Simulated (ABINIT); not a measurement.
The system is CsBr.

```
Cs Br
1.0
     4.32562    0.00000    0.00000
     0.00000    4.32562    0.00000
     0.00000    0.00000    4.32562
Cs Br
1 1
Cartesian
  0.0000 0.0000 0.0000
  2.1628 2.1628 2.1628
```

The cell comes from a database or a generator and needn't be the stable form of this composition.

| Property | Result |
| --- | --- |
| Program | ABINIT 10.8.3 (patched build) |
| Task | relaxation of cell and atoms |
| Functional | PBEsol |
| Potentials or basis | PseudoDojo NC SR PBEsol v0.4.1 standard |
| Cutoff | 680 eV |
| k mesh | 4 × 4 × 4 |
| Occupations | fermi-dirac, width 0.05 eV |
| Spin | no spin polarisation |

At the start: pressure -0.8 GPa; volume 40.47 Å³/atom.

Task: Where does the relaxation end?

Result: Over 5 steps the energy falls by 6.2 meV/atom and the volume is 38.14 Å³/atom (-5.8 %); space group Pm-3m (No. 221, to 0.05 Å).

Step by step:
```csv
step,energy change (eV),largest force (eV/Å),pressure (GPa),volume (Å³)
1,0.0000,0.0000,-0.80,80.94
2,-0.0010,0.0000,-0.77,80.74
3,-0.0122,0.0000,0.11,75.74
4,-0.0124,0.0000,-0.01,76.33
5,-0.0124,0.0000,0.00,76.28
```

Final structure:
```cif
data_structure
_symmetry_space_group_name_H-M 'P 1'
_symmetry_Int_Tables_number 1
_cell_length_a 4.2409
_cell_length_b 4.2409
_cell_length_c 4.2409
_cell_angle_alpha 90.000
_cell_angle_beta 90.000
_cell_angle_gamma 90.000
_cell_volume 76.28
loop_
_atom_site_label
_atom_site_type_symbol
_atom_site_fract_x
_atom_site_fract_y
_atom_site_fract_z
_atom_site_occupancy
Cs1 Cs 0.00000 0.00000 0.00000 1
Br1 Br 0.50000 0.50000 0.50000 1
```

The PBEsol cell relaxation behind this (2 atoms in its input) needed 91 s (wall time) on one thread of Intel Xeon at 2.7 GHz. The command was `abinit run.abi > log 2>&1`. The host was shared, so the time is rough.
